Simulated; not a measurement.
**Molecular dynamics of BaZnBO₃F**

Input file:

```yaml
accuracy: low
crystal:
  lattice:
    - [-2.558224, 4.430974, 4.32279]
    - [5.116448, 0.0, 4.32279]
    - [5.116448, 8.861948, 0.0]
  atoms:
    - { symbol: Ba, position: [0.0, 0.0, 0.0] }
    - { symbol: Zn, position: [0.4166667, 0.0833333, 0.125] }
    - { symbol: B, position: [0.0833333, 0.4166667, 0.125] }
    - { symbol: O, position: [0.2134, 0.2866, 0.0498] }
    - { symbol: O, position: [0.0935, 0.4065, 0.26015] }
    - { symbol: O, position: [0.9431, 0.5569, 0.06505] }
    - { symbol: F, position: [0.1666667, 0.8333333, 0.25] }
    - { symbol: Ba, position: [0.0, 0.0, 0.5] }
    - { symbol: Zn, position: [0.4166667, 0.0833333, 0.625] }
    - { symbol: B, position: [0.0833333, 0.4166667, 0.625] }
    - { symbol: O, position: [0.2134, 0.2866, 0.5498] }
    - { symbol: O, position: [0.0935, 0.4065, 0.76015] }
    - { symbol: O, position: [0.9431, 0.5569, 0.56505] }
    - { symbol: F, position: [0.1666667, 0.8333333, 0.75] }
    - { symbol: Ba, position: [0.5, 0.5, 0.25] }
    - { symbol: Zn, position: [0.9166667, 0.5833333, 0.375] }
    - { symbol: B, position: [0.5833333, 0.9166667, 0.375] }
    - { symbol: O, position: [0.7134, 0.7866, 0.2998] }
    - { symbol: O, position: [0.5935, 0.9065, 0.51015] }
    - { symbol: O, position: [0.4431, 0.0569, 0.31505] }
    - { symbol: F, position: [0.6666667, 0.3333333, 0.5] }
    - { symbol: Ba, position: [0.5, 0.5, 0.75] }
    - { symbol: Zn, position: [0.9166667, 0.5833333, 0.875] }
    - { symbol: B, position: [0.5833333, 0.9166667, 0.875] }
    - { symbol: O, position: [0.7134, 0.7866, 0.7998] }
    - { symbol: O, position: [0.5935, 0.9065, 0.01015] }
    - { symbol: O, position: [0.4431, 0.0569, 0.81505] }
    - { symbol: F, position: [0.6666667, 0.3333333, 0.0] }
basis:
  ecutwfc: 420.0
kpoints:
  mp_grid: { grid: [2, 2, 1] }
hamiltonian:
  xc: pbe
scf:
  occupations: { method: fermi_dirac, width: 0.05 }
  lower_state_search: "off"
md:
  timestep: 1
  n_steps: 100
  ensemble: npt_langevin
  temperature: 1200.0
  initial_velocities: maxwell_boltzmann
  seed: 88393
  friction: 0.05
  pressure: 0.0
  fix_cell: []
```

Command:

```bash
$ dft run input.yaml --threads 2 --pin off --max-ram 5120MiB --backend cpu --events-out ev --progress --plain --runs-dir out
```

It starts from an unrelaxed structure (largest force component 0.16 eV/Å).

Output, in part (step lines):

```
md step     0: t =     0.00 fs  T =  1157.1 K  F+E_penalty+E_count = -47771.81325845 eV  E_kin = 4.188024 eV  conserved = -47768.24271211 eV  P_inst = 1.8222 GPa  V = 392.0053 Å³  selection 1  (9 SCF iters)
md step     1: t =     1.00 fs  T =  1251.6 K  F+E_penalty+E_count = -47771.77691523 eV  E_kin = 4.529861 eV  conserved = -47768.24365231 eV  P_inst = 1.9161 GPa  V = 391.9578 Å³  selection 1  (9 SCF iters)
md step     2: t =     2.00 fs  T =  1243.9 K  F+E_penalty+E_count = -47771.66506581 eV  E_kin = 4.502095 eV  conserved = -47768.24423543 eV  P_inst = 1.9324 GPa  V = 391.9818 Å³  selection 1  (9 SCF iters)
md step     3: t =     3.00 fs  T =  1284.5 K  F+E_penalty+E_count = -47771.48227979 eV  E_kin = 4.649032 eV  conserved = -47768.24369006 eV  P_inst = 2.0169 GPa  V = 392.1772 Å³  selection 1  (9 SCF iters)
md step     4: t =     4.00 fs  T =  1282.9 K  F+E_penalty+E_count = -47771.23797893 eV  E_kin = 4.643277 eV  conserved = -47768.24313309 eV  P_inst = 2.0734 GPa  V = 392.4662 Å³  selection 1  (9 SCF iters)
md step     5: t =     5.00 fs  T =  1179.4 K  F+E_penalty+E_count = -47770.96037000 eV  E_kin = 4.268573 eV  conserved = -47768.24178061 eV  P_inst = 1.9812 GPa  V = 392.7893 Å³  selection 1  (7 SCF iters)
md step     6: t =     6.00 fs  T =   938.5 K  F+E_penalty+E_count = -47770.72619662 eV  E_kin = 3.396539 eV  conserved = -47768.23940482 eV  P_inst = 1.6223 GPa  V = 393.1675 Å³  selection 1  (8 SCF iters)
md step     7: t =     7.00 fs  T =   928.8 K  F+E_penalty+E_count = -47770.57090535 eV  E_kin = 3.361585 eV  conserved = -47768.24077153 eV  P_inst = 1.4195 GPa  V = 393.5016 Å³  selection 1  (7 SCF iters)
[... lines left out ...]
```

The steps, from the saved trajectory:

```csv
time (fs),T (K),potential energy less start (eV),conserved less start (meV/atom),P (GPa),volume (Å³)
0.0,1157,0.000,0.00,1.8,392.0
3.0,1285,0.331,-0.03,2.0,392.2
6.0,938,1.087,0.12,1.6,393.2
9.0,854,1.454,0.03,1.0,393.8
12.0,760,1.852,0.02,0.6,393.7
15.0,861,2.132,-0.12,0.3,393.9
18.0,749,2.524,-0.07,0.2,394.9
21.0,940,2.766,0.03,0.5,395.8
24.0,1208,2.598,-0.12,0.3,397.6
27.0,1187,2.618,-0.12,-0.3,400.5
30.0,999,2.693,-0.09,-0.9,404.0
33.0,1190,2.831,-0.09,-0.1,406.7
36.0,1049,3.094,-0.03,0.9,408.5
39.0,1150,3.555,0.02,1.9,410.1
42.0,1313,3.552,-0.26,2.4,411.9
45.0,1177,3.596,-0.04,1.8,413.6
48.0,1318,3.489,-0.15,0.9,415.0
51.0,1261,3.734,-0.03,0.3,415.3
54.0,959,4.177,0.13,-0.2,415.5
57.0,864,4.281,0.07,-0.1,415.3
60.0,903,4.253,0.05,0.2,415.2
63.0,789,4.226,0.11,0.4,415.9
66.0,950,4.004,0.06,0.3,416.4
69.0,1242,3.819,-0.01,-0.1,417.0
72.0,1164,3.763,-0.01,-1.0,417.6
75.0,1144,4.049,0.13,-1.5,418.4
78.0,1210,3.923,0.11,-1.6,418.8
81.0,1401,3.639,-0.18,-1.3,418.6
84.0,1260,3.904,0.00,-0.4,418.5
87.0,1092,4.185,0.11,0.5,418.1
90.0,1159,4.176,0.14,0.9,417.7
93.0,1294,3.814,-0.14,0.2,417.6
96.0,1159,3.742,-0.05,-0.7,417.4
99.0,1175,4.083,-0.01,-1.6,418.5
```

All steps were run. The conserved energy stayed within 0.31 meV per atom of its start (net change -0.0083 meV per atom), so the integration is sound. A run of 0.1 ps of so small a system gives no equilibrium averages. Limits of this set-up: coarse k mesh, low accuracy level. The cell's volume went from 392 to 419 Å³.

Mean squared displacements from the first frame to the last, about the centre of mass, the cell's change included: Ba 0.18 Å², Zn 0.22 Å², B 0.09 Å², O 0.12 Å², F 0.18 Å².

Last frame:

```xyz
28
Lattice="-2.4553 4.7651 4.5180 5.1524 0.0638 4.5957 4.9812 9.2457 0.3335" Properties=species:S:1:pos:R:3
Ba 0.030 -0.078 -0.037
Zn 0.216 3.260 2.375
B 2.523 1.710 2.352
O 1.116 1.583 2.425
O 3.073 3.071 2.255
O 0.736 5.213 6.863
F 5.398 3.745 4.381
Ba 2.527 4.701 -0.299
Zn 2.657 7.871 2.525
B 4.969 6.151 2.297
O 3.570 6.089 2.069
O 5.654 7.447 2.430
O 3.395 9.828 6.859
F 7.298 7.573 4.766
Ba 2.631 4.612 4.820
Zn 2.770 7.872 7.091
B 5.288 6.385 7.015
O 3.808 6.182 7.137
O 5.780 7.600 7.207
O 0.971 5.124 2.285
F 2.909 7.570 4.746
Ba 5.064 9.182 4.825
Zn 5.168 12.733 7.292
B 7.872 10.982 7.003
O 6.537 11.088 7.019
O 3.614 2.912 6.768
O 3.174 9.523 2.264
F 0.134 3.117 4.578
```

Time of the run: 13 min on 2 threads of Arm Neoverse V1, on a shared host, peak memory 1.2 GiB.
